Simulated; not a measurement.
SnC₂O₄: Quadrupolar parameters

The cell is a Materials Project structure (computed, not necessarily an observed phase), atoms as given.

Space group C2/c (No. 15); a = 10.5613, b = 5.7992, c = 8.5011 Å, β = 125.19°.

| site | Wyckoff | site symmetry | x | y | z |
| --- | --- | --- | --- | --- | --- |
| Sn | 4e | 2 | 0.5000 | 0.3983 | 0.2500 |
| C | 8f | 1 | 0.3013 | 0.2049 | 0.4684 |
| O7 | 8f | 1 | 0.5699 | 0.6920 | 0.4627 |
| O11 | 8f | 1 | 0.2520 | 0.0368 | 0.3541 |

One atom of each set is listed; the run and its k-mesh use a cell of 14 atoms with edges of 6.02, 6.02, 8.50 Å.

Method: Kohn–Sham DFT, r2SCAN, plane waves and PAW, scalar-relativistic, 500 eV cutoff, Γ-centred 6×6×5 k-points, Fermi–Dirac smearing 0.05 eV.

V_zz is the principal component of the electric field gradient with the largest magnitude, η = (V_xx − V_yy)/V_zz and C_Q = eQV_zz/h.

O-17: I = 5/2, Q = -25.58 mb. Nuclear quadrupole moments: year-2017 set (Pyykkö).

```tsv
site	atoms	first shell	V_zz (10²¹ V/m²)	η	C_Q (MHz)
Sn	2	4 O at 2.27–2.41 Å; also 2 O at 2.98 Å	-19.90	0.49	–
C	4	2 O at 1.26–1.28 Å, 1 C at 1.55 Å; also 2 Sn at 3.10–3.15 Å	3.64	0.33	–
O7	4	1 C at 1.28 Å, 1 Sn at 2.27 Å, angle 119°; also 1 Sn at 2.98 Å	9.99	0.96	-6.18
O11	4	1 C at 1.26 Å; also 1 Sn at 2.41 Å	-11.72	0.51	7.25
```

At Sn V_zz points towards the open side of its shell (within 1°). At C V_zz stands upright on the plane through its three neighbours (within 1°).

Sn, C have no stable isotope with a ground-state quadrupole moment in the table, so no C_Q is given.

At this cell the principal stresses reach 5 GPa in size with r2SCAN, which can matter for small gradients. The largest force is 0.9 eV/Å, so the atoms aren't at the calculated equilibrium and relaxing them would move these values. Without spin–orbit coupling (the program notes it for Sn) the gradients can shift by some per cent, and by up to a factor of two, as the program warns. With these PAW files V_zz is typically within 2 to 3 % of all-electron values, but misses above 10 % occur on Sn. Where η is near 1 the sign of V_zz means little.

The run behind this (14 atoms in its input) took 1.8 min on one thread of Arm Neoverse V2. The command was `dft run input.yaml --threads 1 --pin off --max-ram 2560MiB --backend cpu --events-out ev --progress --plain --runs-dir out`. The host was shared, and the program was a development build.
